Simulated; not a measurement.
# Deforming TiSe2

```xyz
3
Lattice="3.5360 0.0000 0.0000 -1.7680 3.0623 0.0000 0.0000 0.0000 6.0040" Properties=species:S:1:pos:R:3 pbc="T T T"
Ti    0.0000    0.0000    0.0000
Se    0.0000    2.0415    1.5322
Se    1.7680    1.0208    4.4718
```

Atom numbers follow the list: Ti1, Se2, Se3.

The cell is COD entry 1548816, which may be a prediction rather than a measurement; nothing was relaxed.

Level of theory: DFT, PBEsol, all-electron PAW with datasets made for the crystal, scalar-relativistic.

The runs use a Γ-centred 12×12×6 k mesh, Fermi–Dirac smearing of 0.03 eV, cutoff 220 eV (chosen by the program for this cell), no spin polarisation.

The unchanged cell is at -2.29 GPa.

In a metal, stresses and small energies carry noise from the k mesh.

x, y and z are the Cartesian axes of the cell as listed; fractional coordinates follow a strain, and an engineering shear is twice the off-diagonal strain component.

With equal xy, yz and zx engineering shear strains of -2 %: energy change +4 meV/atom; stress change (xx, yy, zz, yz, xz, xy) -0.34, 0.42, 0.10, 1.36, 0.93, 0.54 GPa, compression positive; change of the force on Se2 (0.105, 0.156, 0.012) eV/Å.

(1) With this change (equal xy, yz and zx engineering shear strains of +1 %), what becomes of the energy and stress and forces?

With equal xy, yz and zx engineering shear strains of +3 %: energy change +8 meV/atom; stress change (xx, yy, zz, yz, xz, xy) 0.61, -0.45, 0.24, -1.97, -1.53, -0.80 GPa, compression positive; change of the force on Se2 (-0.171, -0.222, 0.026) eV/Å.

(2) With this change (equal xy, yz and zx engineering shear strains of -3 %), what becomes of the energy and stress and forces?

(3) With this change (equal xy, yz and zx engineering shear strains of -1 %), what becomes of the energy and stress and forces?

(4) With this change (equal xy, yz and zx engineering shear strains of +2 %), what becomes of the energy and stress and forces?

Answers

(1) Energy change under 1 meV/atom; stress change (xx, yy, zz, yz, xz, xy) 0.19, -0.18, 0.03, -0.66, -0.49, -0.27 GPa, compression positive; change of the force on Se2 (-0.055, -0.076, 0.003) eV/Å.

(2) Energy change +8 meV/atom; stress change (xx, yy, zz, yz, xz, xy) -0.49, 0.68, 0.22, 2.05, 1.37, 0.82 GPa, compression positive; change of the force on Se2 (0.155, 0.236, 0.025) eV/Å.

(3) Energy change under 1 meV/atom; stress change (xx, yy, zz, yz, xz, xy) -0.18, 0.19, 0.03, 0.67, 0.48, 0.27 GPa, compression positive; change of the force on Se3 (-0.053, -0.077, -0.003) eV/Å.

(4) Energy change +4 meV/atom; stress change (xx, yy, zz, yz, xz, xy) 0.40, -0.33, 0.11, -1.32, -1.00, -0.54 GPa, compression positive; change of the force on Se2 (-0.112, -0.150, 0.012) eV/Å.

Cost: 7 timed runs behind this (inputs of 3 atoms) took 35 to 72 s of wall time each (median 53 s), on one thread of various Arm Neoverse and Intel Xeon processors. Launch command: `dft run input.yaml --threads 1 --pin off --max-ram 6144MiB --backend cpu --events-out ev --progress --plain --runs-dir out`. The hosts were shared, so the times are rough. The program was a development build.
